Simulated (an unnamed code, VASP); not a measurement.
**Two plane-wave programs on AlN**

INCAR

```
SYSTEM = AlN
ALGO = Normal
EDIFF = 1E-6
ENCUT = 520
GGA = PS
ISIF = 2
ISMEAR = 0
LASPH = .True.
LCHARG = .False.
LREAL = .False.
LWAVE = .False.
NBANDS = 11
NELM = 100
PREC = Accurate
SIGMA = 0.1
```

The input KPOINTS:

```
k-points
0
Gamma
  6 6 6
  0 0 0
```

File POSCAR:

```
AlN
1.0
    0.0000000000      2.4854217907      2.4854217907
    2.4854217907      0.0000000000      2.4854217907
    2.4854217907      2.4854217907      0.0000000000
Al N
1 1
Direct
    0.0000000000      0.0000000000      0.0000000000
    0.7500000000      0.7500000000      0.7500000000
```

Input for the unnamed code:

```yaml
crystal:
  lattice:
    - [0.0, 2.4854217907, 2.4854217907]
    - [2.4854217907, 0.0, 2.4854217907]
    - [2.4854217907, 2.4854217907, 0.0]
  atoms:
    - { symbol: Al, position: [0.0, 0.0, 0.0] }
    - { symbol: "N", position: [0.75, 0.75, 0.75] }
basis:
  ecutwfc: 420
kpoints:
  mp_grid: { grid: [6, 6, 6] }
hamiltonian:
  xc: pbesol
scf:
  occupations: { method: gaussian, width: 0.1 }
output:
  forces: true
  stress: true
  eigenvalues: true
```

Alike in both runs: task single point; functional PBEsol; k mesh 6 × 6 × 6; occupations gaussian, width 0.1 eV; no spin polarisation.

```csv
,VASP,unnamed code
version,VASP 6.6.1,unnamed code
potentials or method,"VASP PAW PBE potentials, release 64 (Al, N)","scalar-relativistic, plane waves, PAW"
plane-wave cutoff (eV),520,420
valence electrons in the cell,8,8
```

|  | VASP | unnamed code | unnamed code less VASP |
| --- | --- | --- | --- |
| gap on the k mesh at the Fermi level (eV) | 1.16 | 1.16 | -0.003 |
| least direct gap on the mesh (eV) | 1.16 | 1.16 | -0.003 |
| pressure (GPa) | -35.6 | -35.5 | +0.12 |

Caveats: the cell as given lies far from equilibrium; so large a pressure means that the cell lies far from this level's equilibrium, or that cutoff or potentials fall short (VASP); the potentials were made for another functional, which shifts forces and pressure (VASP).

How long it took:

- unnamed code: 4.1 s of wall time on 1 thread (processor not recorded), started by `dft run input.yaml --threads 1 --pin off --max-ram 1331MiB --backend cpu --events-out ev --progress --plain --runs-dir out`.

Each time is that of a single run on a shared host, so it is rough. A time includes anything else that the run computed. The unnamed code was a development build. These times show the scale of the cost.
